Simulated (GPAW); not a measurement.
The system is TiRh.

```
CELL_PARAMETERS angstrom
3.11520 0.00000 0.00000
0.00000 3.11520 0.00000
0.00000 0.00000 3.11520
ATOMIC_POSITIONS crystal
Rh 0.00000 0.00000 0.00000
Ti 0.50000 0.50000 0.50000
```

The cell comes from a database or a generator and needn't be the stable form of this composition.

- Program: GPAW 26.7.0
- Task: relaxation of cell and atoms
- Functional: PBEsol
- Dispersion: D4
- Potentials or basis: PAW data sets generated in the run's folder for this functional
- Cutoff: 600 eV
- Basis: pw
- k mesh: 9 × 9 × 9
- Occupations: fermi-dirac, width 0.05 eV
- Spin: no spin polarisation

At the start: pressure -9.9 GPa; volume 15.12 Å³/atom.

Task: Where does the relaxation end?

Result: Over 4 steps the energy falls by 22.2 meV/atom and the volume is 14.35 Å³/atom (-5.0 %); space group Pm-3m (No. 221, to 0.05 Å).

The path:
```
step  energy change (eV)  largest force (eV/Å)  pressure (GPa)  volume (Å³)
   1              0.0000                0.0000           -9.92        30.23
   2             -0.0287                0.0000           -6.35        29.63
   3             -0.0440                0.0000            0.46        28.65
   4             -0.0444                0.0000           -0.02        28.71
```

Final structure:
```
CELL_PARAMETERS angstrom
3.06201 0.00000 0.00000
0.00000 3.06201 0.00000
0.00000 0.00000 3.06201
ATOMIC_POSITIONS crystal
Rh 0.00000 0.00000 0.00000
Ti 0.50000 0.50000 0.50000
```

Caveat: the real-space grid changes only in steps as the cell moves; pairwise dispersion overbinds metals, which lowers pressure and volume.

Timing: the PBEsol+D4 cell relaxation behind this (2 atoms in its input) took 57 s (wall time) on one thread of Intel Xeon Platinum 8375C (Ice Lake). The host was shared, so the time is rough.
